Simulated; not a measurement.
# Sr3SnO: single point with PBE

Sr3SnO:

```
Sn Sr O
1.0
     5.12000    0.00000    0.00000
     0.00000    5.12000    0.00000
     0.00000    0.00000    5.12000
Sn Sr O
1 3 1
Direct
  0.00000 0.00000 0.00000
  0.50000 0.50000 0.00000
  0.50000 0.00000 0.50000
  0.00000 0.50000 0.50000
  0.50000 0.50000 0.50000
```

* Program: an electronic-structure code
* Task: single point
* Functional: PBE
* Potentials or basis: built-in PAW
* Cutoff: 420 eV (not typed: the program's choice for these potentials)
* k mesh: 5 × 5 × 5
* Occupations: gaussian, width 0.012 eV
* Spin: no spin polarisation

- Pressure: 1.5 GPa
- Band gap on the k mesh: none (metal or under the smearing width)

Levels at points of the mesh, in eV from the Fermi level:
| k point | band 21 | band 22 | band 23 | band 24 | band 25 | band 26 | band 27 | band 28 | band 29 | band 30 |
| --- | --- | --- | --- | --- | --- | --- | --- | --- | --- | --- |
| (0.00, 0.00, 0.00) | -3.60 | -3.60 | -0.25 | -0.25 | 0.00 | 0.00 | 0.00 | 0.52 | 0.52 | 0.52 |

Wall time 2.8 s on 2 threads of Intel(R) Xeon(R) Processor @ 2.50GHz (Skylake/Cascade Lake), on a shared host, peak memory 0.41 GiB.
